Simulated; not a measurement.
# TePt (R-3m): further runs

One crystal, TePt, is run at these levels: PBEsol, PBE+D3(BJ), PBE; tasks: single point, electron localisation function.

Program: an electronic-structure code. These are calculated values, not measurements. Logs are shortened: lines on timing, memory, paths and dates and some standing lists are left out, and cuts for length are marked.

### 1 The structure

Symmetry: R-3m, No. 166, trigonal system. The conventional cell has a = 3.963 Å, b = 3.963 Å, c = 19.983 Å, α = 90.00°, β = 90.00°, γ = 120.00°. Around Pt (site symmetry 3m) lie 3 Te at 2.59 Å and 3 Pt at 2.72 Å. Te (site symmetry 3m) is surrounded by 3 Pt at 2.59 Å.

### 2 Single point, PBEsol

File input.yaml:

```yaml
crystal:
  lattice:
    - [1.9815661262, 1.1440577364, 6.6610334788]
    - [-1.9815661262, 1.1440577364, 6.6610334788]
    - [0.0, -2.2881154728, 6.6610334788]
  atoms:
    - { symbol: Pt, position: [0.1296666667, 0.1296666667, 0.1296666667] }
    - { symbol: Pt, position: [0.8703333333, 0.8703333333, 0.8703333333] }
    - { symbol: Te, position: [0.402, 0.402, 0.402] }
    - { symbol: Te, position: [0.598, 0.598, 0.598] }
hamiltonian:
  xc: pbesol
  pseudopotentials: { kind: paw }
kpoints:
  mp_grid: { grid: [8, 8, 8] }
scf:
  occupations: { method: gaussian, width: 0.05 }
output:
  forces: true
  stress: true
  eigenvalues: true
```

Potentials or basis: built-in PAW.

On the command line:

```sh
$ dft run input.yaml --threads 2 --pin off --max-ram 5632MiB --backend cpu --events-out ev --progress --plain --runs-dir out
```

Log:

```text
Warning: RAYON_NUM_THREADS=2 ignored (pool sized by the plan → 2); use --threads N
basis.fft_grid_basis auto: the FFT boxes are laid along the combinations [[1, 0, -1], [0, 1, -1], [0, 0, 1]] of the cell's own vectors, 3.963, 3.963 and 7.043 Å long. The dense box has 27×27×48 points. Along the cell's own vectors, as sized, it would have 48×48×48, 3.16 times as many. Of the 12 symmetry operations that the crystal satisfies within crystal.symmetry.tolerance (time reversal apart; of a slab, those that keep its plane) the dense box along the cell's own vectors carries 12, and the one as laid loses 8 of those. basis.fft_grid_basis: typed keeps the cell's own vectors: state it where this run's energies or levels are differenced outside the engine with another run's, or held beside a run that keeps those vectors.
Engine: dft, x86_64-unknown-linux-gnu
Pseudopotentials: kind: paw
Pseudopotential: Pt, paw, valence charge 18, recommended cutoff 420 eV (normal), Pt.paw
Pseudopotential: Te, paw, valence charge 16, recommended cutoff 420 eV (normal), Te.paw
Functional definition: PBEsol
  exchange = pbesol_x
  correlation = pbesol_c
Crystal: 4 atoms, lattice volume = 90.604 Å³
Basis set: ecut = 420 eV, 1775 PW (Γ), FFT grids on a1−a3, a2−a3, a3, exchange–correlation on 54×54×96 points (8 copies of the dense FFT grid, shifted against one another)
Bands: 41, of which v1, the nominal top of the filled ones, is band 34 counted from 1 (33 counted from 0)
Symmetry: 12 space group operations
Space group: R-3m (ITA 166), of the structure as read, at distance tolerance 4.5e-5 Å
k-points: 65 of 512
Non-local potential: Pt, projectors of the file, l = 0: 3, l = 1: 2, l = 2: 2, l = 3: 1
Non-local potential: Te, projectors of the file, l = 0: 2, l = 1: 2, l = 2: 2, l = 3: 2
PAW form: soft (Blöchl's): semilocal exchange-correlation on the pseudo side does not see the compensation charge
PAW frozen core: Pt, regenerated for the run's functional, and the local potential with it (the file was generated under x = pbe(κ = 0.804, μ = 0.2195149727645171), c = pbe(β = 0.06672455060314922))
PAW frozen core: Te, regenerated for the run's functional, and the local potential with it (the file was generated under x = pbe(κ = 0.804, μ = 0.2195149727645171), c = pbe(β = 0.06672455060314922))
PAW one-centre angular grid: Pt, 590 points (default); XC on 64 Gauss nodes
PAW one-centre angular grid: Te, 590 points (default); XC on 64 Gauss nodes
Initial density: superposition of atomic densities (neutral atoms: chi_scale 0, normalization atom), corrected by the library's trained network
Initial wavefunctions: pseudopotential atomic-orbital guess
Functional: x = pbesol(κ = 0.804, μ = 0.12345679012345678), c = pbesol(β = 0.046)
SCF iter   1: F=—  HF=-38572.015615 eV  |F-HF|=—  |Δ(HF+E_count)|=         —  Δρ=4.97e-3  dr2=2.11e-2  ethr=1.77e-3  ⟨swp⟩=6.4  Hψ=10619  notcnv=0  defer=4
preconditioner: auto → LDOS  [metal: Δε(μ)=0.034 eV  Ē_g=8.772 eV  σ=0.050 eV  W_gap=0.36  n_scr=28 (ndim 8)  ℏωp=22.1 eV  f_vac=0.021  D(μ)=2.30/eV (n_scr^D=16)  β→1.0]
SCF iter   2: F=—  HF=-38572.014937 eV  |F-HF|=—  |Δ(HF+E_count)|=   6.78e-4  Δρ=3.34e-3  dr2=1.23e-2  ethr=3.10e-5  ⟨swp⟩=2.2  Hψ=5198  notcnv=0  defer=156
SCF iter   3: F=—  HF=-38572.011094 eV  |F-HF|=—  |Δ(HF+E_count)|=   3.84e-3  Δρ=7.88e-4  dr2=7.86e-4  ethr=1.80e-5  ⟨swp⟩=2.0  Hψ=4486  notcnv=0  defer=156
SCF iter   4: F=—  HF=-38572.010917 eV  |F-HF|=—  |Δ(HF+E_count)|=   1.76e-4  Δρ=1.75e-4  dr2=3.94e-5  ethr=1.16e-6  ⟨swp⟩=2.0  Hψ=4183  notcnv=0  defer=156
SCF iter   5: F=—  HF=-38572.010908 eV  |F-HF|=—  |Δ(HF+E_count)|=   9.16e-6  Δρ=5.57e-5  dr2=3.53e-6  ethr=5.79e-8  ⟨swp⟩=2.0  Hψ=4184  notcnv=0  defer=156
SCF iter   6: F=—  HF=-38572.010908 eV  |F-HF|=—  |Δ(HF+E_count)|=   6.99e-7  Δρ=1.74e-5  dr2=2.02e-7  ethr=5.18e-9  ⟨swp⟩=2.1  Hψ=4088  notcnv=0  defer=156
SCF iter   7: F=-38572.010908 eV  HF=-38572.010908 eV  |F-HF|=2.84e-9  |Δ(HF+E_count)|=   5.25e-9  Δρ=3.87e-6  dr2=1.10e-8  ethr=1.47e-10  ⟨swp⟩=10.2  Hψ=11137  notcnv=0
SCF 1 converged in 7 iterations: F = -38572.010908 eV  dr2 = 1.10e-8
SCF converged after 7 iterations
Free energy (F): -38572.010908 eV
Harris-Foulkes:  -38572.010908 eV  (|F-HF|=2.84e-9)
Internal energy: -38572.007918 eV  (E = F + TS)
E sigma→0 (E₀):  -38572.009413 eV
Entropy (-TS):   -0.002990 eV (-0.747 meV/atom)
Fermi energy:    14.430790 eV
--- Per-component energies (eV) ---
  E_band       = -934.612050
  E_kinetic    = 1641.791326
  E_local      = -6993.134043  (includes V_loc(G=0)·N_el)
  E_nonlocal   = -210.124788
  E_hartree    = 3393.899664
  E_xc         = -769.106318
  E_vxc        = -815.445627  (∫ρ·V_xc dr)
  E_paw        = -27803.746583  (= ΣΔE_a)
  E_vpaw       = -1345.503464  (= ΣTr[D̂ρ^β])
  E_aug_tail   = -0.000049  (compensation charges beyond the density's cutoff)
  E_ewald      = -7832.910720
  E_core_change = 1.323593  (= ΣΔE_core)
  E_smearing   = -0.002990  (= −TS)
  E_closure    = -0.000000  (closes the sum)
  Σ components = -38572.010908   (vs F -38572.010908, Δ=0.00e0)
--- Forces (eV/Å), atoms counted from 1 ---
  atom   1  Pt     0.00000000     0.00000000     0.18848116
  atom   2  Pt     0.00000000    -0.00000000    -0.18848116
  atom   3  Te     0.00000000     0.00000000    -0.07056162
  atom   4  Te     0.00000000    -0.00000000     0.07056162
  max |Σ_I F_I| component: 2.78e-17 eV/Å
--- Stress (GPa, compression-positive) ---
       -0.218160       0.000000       0.000000
        0.000000      -0.218160       0.000000
        0.000000       0.000000      -0.614108
  P = ⅓ Tr σ = -0.3501 GPa (-3.501 kbar)
--- Band table (eV; the first three rows and the last of 65) ---
  k-point 0: bands = ["-84.0329", "-84.0115", "-38.3447", "-38.3447", "-38.2150", "-38.2150", "-38.1682", "-38.0663", "-22.8562", "-22.8562", "-22.8521", "-22.8521", "-22.8296", "-22.8296", "-22.8274", "-22.8274", "-22.8215", "-22.8196", "1.0646", "2.6190", "7.5921", "8.9085", "8.9085", "9.5916", "9.5916", "10.0332", "11.3710", "11.3710", "12.4437", "12.4437", "12.6760", "15.1156", "15.1156", "15.2874", "15.6813", "17.2937", "17.2937", "19.0011", "20.4850", "20.7969", "20.7969"]
  k-point 1: bands = ["-84.0321", "-84.0122", "-38.3471", "-38.3448", "-38.2311", "-38.2129", "-38.1526", "-38.0668", "-22.8562", "-22.8558", "-22.8524", "-22.8516", "-22.8300", "-22.8297", "-22.8276", "-22.8269", "-22.8212", "-22.8192", "1.2255", "2.6749", "7.7554", "8.9439", "8.9842", "9.3749", "9.7937", "10.0934", "10.9927", "11.1379", "12.4154", "12.4631", "12.7492", "13.8446", "15.0251", "15.5404", "16.1512", "16.6637", "16.8716", "19.6408", "20.0575", "20.7045", "21.2166"]
  k-point 2: bands = ["-84.0301", "-84.0142", "-38.3526", "-38.3444", "-38.2564", "-38.2082", "-38.1281", "-38.0687", "-22.8563", "-22.8548", "-22.8530", "-22.8504", "-22.8310", "-22.8298", "-22.8278", "-22.8260", "-22.8203", "-22.8182", "1.6565", "2.8308", "8.0405", "8.5526", "9.0812", "9.5466", "10.0927", "10.3265", "10.7105", "10.9085", "12.1560", "12.3032", "12.5692", "12.8029", "13.8839", "14.7462", "15.6598", "16.1110", "17.6805", "18.8026", "19.7610", "21.1468", "22.0360"]
  k-point 64: bands = ["-84.0329", "-84.0115", "-38.3447", "-38.3447", "-38.2150", "-38.2150", "-38.1682", "-38.0664", "-22.8562", "-22.8562", "-22.8521", "-22.8521", "-22.8301", "-22.8301", "-22.8269", "-22.8269", "-22.8222", "-22.8189", "1.6455", "1.7538", "8.9354", "8.9354", "8.9391", "9.5301", "9.5301", "9.5657", "11.3870", "11.3870", "12.4609", "12.4609", "12.7218", "12.8117", "15.6782", "15.6782", "16.3889", "16.3889", "17.9393", "18.9443", "19.1849", "21.2224", "21.2224"]
```

It took 4.1 s on 2 threads of Intel Xeon Platinum 8488C (Sapphire Rapids), shared host; peak memory 0.52 GiB.

What came out:

| Property | Result |
| --- | --- |
| Free energy | -38572.0109 eV |
| Pressure | -0.4 GPa |
| Largest force | 0.188 eV/Å |
| Band gap on the k mesh | none (metal or under the smearing width) |

Forces on the atoms (eV/Å):
```
Pt   0.000  0.000  0.188
Pt   0.000  0.000 -0.188
Te   0.000  0.000 -0.071
Te   0.000  0.000  0.071
```

Stress tensor (GPa, compression positive):
```
-0.22  0.00  0.00
 0.00 -0.22  0.00
 0.00  0.00 -0.61
```

Caveat: the PAW data sets come from PBE, with cores solved anew for the run's functional, which leaves a small shift of forces and pressure.

### 3 Electron localisation function, PBE+D3(BJ)

Edit input.yaml of step 2 so:

```diff
@@ -11,4 +11,5 @@
 hamiltonian:
-  xc: pbesol
+  xc: pbe
   pseudopotentials: { kind: paw }
+  dispersion: d3bj
 kpoints:
@@ -16,3 +17,3 @@
 scf:
-  occupations: { method: gaussian, width: 0.05 }
+  occupations: { method: fermi_dirac, width: 0.1 }
 output:
@@ -21 +22,5 @@
   eigenvalues: true
+  write_density: true
+  write_potential: true
+  elf: true
+  volumetric_format: npy
```

Potentials or basis: built-in PAW.

On the command line:

```sh
$ dft run input.yaml --threads 2 --pin off --max-ram 5632MiB --backend cpu --events-out ev --progress --plain --runs-dir out
```

Run time: 5.5 s. Hardware: 2 threads of Intel Xeon Platinum 8488C (Sapphire Rapids), shared host; peak memory 0.53 GiB.

It converged, with:

```yaml
Free_energy: -39009.5864 eV
Pressure: 0.9 GPa
Largest_force: 0.393 eV/Å
Band_gap_on_the_k_mesh: none (metal or under the smearing width)
```

Forces on the atoms (eV/Å):
```
Pt   0.000  0.000  0.116
Pt   0.000  0.000 -0.116
Te   0.000  0.000 -0.393
Te   0.000  0.000  0.393
```

Stress tensor (GPa, compression positive):
```
1.27 0.00 0.00
0.00 1.27 0.00
0.00 0.00 0.22
```

Levels at points of the mesh, in eV from the Fermi level:
| k point | band 30 | band 31 | band 32 | band 33 | band 34 | band 35 | band 36 | band 37 | band 38 | band 39 |
| --- | --- | --- | --- | --- | --- | --- | --- | --- | --- | --- |
| (0.00, 0.00, 0.00) | -2.01 | -1.76 | 0.68 | 0.68 | 0.85 | 1.30 | 2.86 | 2.86 | 4.64 | 6.09 |
| (0.00, 0.00, -0.50) | -2.57 | -2.54 | -2.00 | -1.89 | -1.05 | 0.31 | 1.35 | 2.00 | 3.82 | 4.87 |
| (0.00, -0.50, -0.50) | -2.53 | -2.51 | -1.84 | -1.73 | -1.32 | -1.17 | 2.53 | 3.82 | 4.81 | 5.54 |
| (-0.50, -0.50, -0.50) | -1.99 | -1.71 | -1.62 | 1.25 | 1.25 | 1.96 | 1.96 | 3.53 | 4.60 | 4.81 |

Caveat: pairwise dispersion overbinds metals, which lowers pressure and volume.

### 4 Single point, PBE

Edit input.yaml of step 3 so:

```diff
@@ -13,3 +13,2 @@
   pseudopotentials: { kind: paw }
-  dispersion: d3bj
 kpoints:
@@ -17,3 +16,3 @@
 scf:
-  occupations: { method: fermi_dirac, width: 0.1 }
+  occupations: { method: gaussian, width: 0.1 }
 output:
```

Potentials or basis: built-in PAW.

On the command line:

```sh
$ dft run input.yaml --threads 2 --pin off --max-ram 5632MiB --backend cpu --events-out ev --progress --plain --runs-dir out
```

Log:

```text
Warning: RAYON_NUM_THREADS=2 ignored (pool sized by the plan → 2); use --threads N
basis.fft_grid_basis auto: the FFT boxes are laid along the combinations [[1, -1, 0], [0, 1, 0], [0, -1, 1]] of the cell's own vectors, 3.963, 7.043 and 3.963 Å long. The dense box has 27×48×27 points. Along the cell's own vectors, as sized, it would have 48×48×48, 3.16 times as many. Of the 12 symmetry operations that the crystal satisfies within crystal.symmetry.tolerance (time reversal apart; of a slab, those that keep its plane) the dense box along the cell's own vectors carries 12, and the one as laid loses 8 of those. basis.fft_grid_basis: typed keeps the cell's own vectors: state it where this run's energies or levels are differenced outside the engine with another run's, or held beside a run that keeps those vectors. Those combinations have planes normal to reciprocal vector 3, as the cell's own vectors have. Each planar average written beside output.write_density, output.write_potential has a row for each plane of the box: 27. The volumetric files lie along those combinations, not along the cell's own vectors: a cube or XSF file states them, and fields.json those of NumPy files.
Engine: dft, x86_64-unknown-linux-gnu
Pseudopotentials: kind: paw
Pseudopotential: Pt, paw, valence charge 18, recommended cutoff 420 eV (normal), Pt.paw
Pseudopotential: Te, paw, valence charge 16, recommended cutoff 420 eV (normal), Te.paw
[... 56 lines left out ...]
--- Stress (GPa, compression-positive) ---
        5.397216       0.000000       0.000000
        0.000000       5.397216       0.000000
        0.000000       0.000000       4.159813
  P = ⅓ Tr σ = 4.9847 GPa (49.847 kbar)
--- Band table (eV; the first three rows and the last of 65) ---
  k-point 0: bands = ["-83.8261", "-83.8046", "-38.1810", "-38.1810", "-38.0516", "-38.0516", "-38.0052", "-37.9035", "-22.7787", "-22.7787", "-22.7750", "-22.7750", "-22.7526", "-22.7526", "-22.7501", "-22.7501", "-22.7441", "-22.7422", "1.2584", "2.8093", "7.7869", "9.0885", "9.0885", "9.7596", "9.7596", "10.1970", "11.5383", "11.5383", "12.5948", "12.5948", "12.8386", "15.2851", "15.2851", "15.4469", "15.8967", "17.4605", "17.4605", "19.2442", "20.6891", "20.9903", "20.9903"]
  k-point 1: bands = ["-83.8253", "-83.8054", "-38.1834", "-38.1811", "-38.0677", "-38.0495", "-37.9895", "-37.9040", "-22.7787", "-22.7783", "-22.7752", "-22.7745", "-22.7530", "-22.7527", "-22.7503", "-22.7496", "-22.7437", "-22.7418", "1.4187", "2.8648", "7.9493", "9.1230", "9.1637", "9.5512", "9.9622", "10.2577", "11.1610", "11.3057", "12.5683", "12.6141", "12.9068", "14.0169", "15.1957", "15.7215", "16.3328", "16.8503", "17.0414", "19.8833", "20.2556", "20.9026", "21.4079"]
  k-point 2: bands = ["-83.8233", "-83.8073", "-38.1888", "-38.1807", "-38.0929", "-38.0447", "-37.9650", "-37.9059", "-22.7788", "-22.7773", "-22.7757", "-22.7732", "-22.7538", "-22.7528", "-22.7506", "-22.7487", "-22.7429", "-22.7408", "1.8481", "3.0195", "8.2320", "8.7368", "9.2595", "9.7296", "10.2640", "10.4958", "10.8789", "11.0760", "12.3146", "12.4551", "12.7357", "12.9670", "14.0577", "14.9178", "15.8356", "16.2844", "17.8761", "19.0229", "19.9864", "21.3570", "22.2246"]
  k-point 64: bands = ["-83.8260", "-83.8046", "-38.1810", "-38.1810", "-38.0516", "-38.0516", "-38.0052", "-37.9036", "-22.7787", "-22.7787", "-22.7749", "-22.7749", "-22.7531", "-22.7531", "-22.7496", "-22.7496", "-22.7447", "-22.7415", "1.8356", "1.9492", "9.1151", "9.1158", "9.1158", "9.6984", "9.6984", "9.7567", "11.5529", "11.5529", "12.6114", "12.6114", "12.8894", "12.9776", "15.8517", "15.8517", "16.5562", "16.5562", "18.1264", "19.1976", "19.4097", "21.4160", "21.4160"]
```

rho_z.tsv:

```text
# z_ang	rho[e/angstrom^3]
# format = dft-planar-average/11
# lattice	1.981566126	1.144057736	6.661033479
# lattice	-1.981566126	1.144057736	6.661033479
# lattice	0.000000000	-2.288115473	6.661033479
# sites	4
# site	78	0.000000000	0.000000000	2.591142024
# site	78	0.000000000	0.000000000	17.391958412
# site	52	0.000000000	0.000000000	8.033206375
# site	52	0.000000000	0.000000000	11.949894061
0.000000	7.744873e-1
0.260854	7.750063e-1
0.521709	7.751646e-1
0.782563	7.714500e-1
1.043418	7.568990e-1
1.304272	7.279640e-1
[... 19 lines left out ...]
6.521361	7.751646e-1
6.782216	7.750063e-1
```

v_z.tsv:

```text
# z_ang	v_es[eV]	v_tot[eV]
# format = dft-planar-average/11
# xc	pbe
# density_cutoff_ev	1680
# datasets	Pt=:simpson_from_first_knot:soft	Te=:simpson_from_first_knot:soft
# lattice	1.981566126	1.144057736	6.661033479
# lattice	-1.981566126	1.144057736	6.661033479
# lattice	0.000000000	-2.288115473	6.661033479
# sites	4
# site	78	0.000000000	0.000000000	2.591142024
# site	78	0.000000000	0.000000000	17.391958412
# site	52	0.000000000	0.000000000	8.033206375
# site	52	0.000000000	0.000000000	11.949894061
0.000000	7.512000e0	-3.708325e0
0.260854	7.592970e0	-3.605500e0
0.521709	7.769795e0	-3.377548e0
0.782563	7.881964e0	-3.215073e0
1.043418	7.907554e0	-3.160492e0
1.304272	8.048916e0	-3.022215e0
[... 19 lines left out ...]
6.521361	7.769795e0	-3.377548e0
6.782216	7.592970e0	-3.605500e0
```

It took 5.7 s on 2 threads of Intel Xeon Platinum 8488C (Sapphire Rapids), shared host; peak memory 0.53 GiB.

Results:

| Quantity | Value |
| --- | --- |
| Free energy | -39007.2295 eV |
| Pressure | 5.0 GPa |
| Largest force | 0.380 eV/Å |
| Band gap on the k mesh | none (metal or under the smearing width) |

Forces on the atoms (eV/Å):
```
Pt   0.000  0.000  0.124
Pt   0.000  0.000 -0.124
Te   0.000  0.000 -0.380
Te   0.000  0.000  0.380
```

Levels at points of the mesh, in eV from the Fermi level:
| k point | band 30 | band 31 | band 32 | band 33 | band 34 | band 35 | band 36 | band 37 | band 38 | band 39 |
| --- | --- | --- | --- | --- | --- | --- | --- | --- | --- | --- |
| (0.00, 0.00, 0.00) | -2.01 | -1.77 | 0.68 | 0.68 | 0.84 | 1.29 | 2.85 | 2.85 | 4.64 | 6.08 |
| (0.00, 0.00, -0.50) | -2.58 | -2.54 | -2.01 | -1.90 | -1.05 | 0.31 | 1.34 | 1.99 | 3.82 | 4.87 |
| (0.00, -0.50, -0.50) | -2.54 | -2.51 | -1.85 | -1.74 | -1.33 | -1.18 | 2.52 | 3.82 | 4.81 | 5.54 |
| (-0.50, -0.50, -0.50) | -2.00 | -1.72 | -1.63 | 1.24 | 1.24 | 1.95 | 1.95 | 3.52 | 4.59 | 4.80 |

### 5 Summary

```tsv
task	level	smearing	gap on the mesh (eV)	pressure (GPa)	largest force (eV/Å)
single point	PBEsol	gaussian 0.05 eV	none	-0.4	0.19
electron localisation function	PBE+D3(BJ)	fermi-dirac 0.1 eV	none	0.9	0.39
single point	PBE	gaussian 0.1 eV	none	5.0	0.38
```

Alike in all rows: potentials or basis built-in PAW; no spin polarisation; cell as given; k mesh 8 × 8 × 8; cutoff (eV) 420.

Every run on the cell as given and a fine mesh finds a metal. The pressure there spans -0.4 GPa (PBEsol) to 5.0 GPa (PBE); a positive pressure means that this level wants a larger cell, a negative one a smaller.

Caveats: the PAW data sets come from PBE, with cores solved anew for the run's functional, which leaves a small shift of forces and pressure (some runs); pairwise dispersion overbinds metals, which lowers pressure and volume (some runs).

Absolute energies hang on the potentials; compare differences alone.
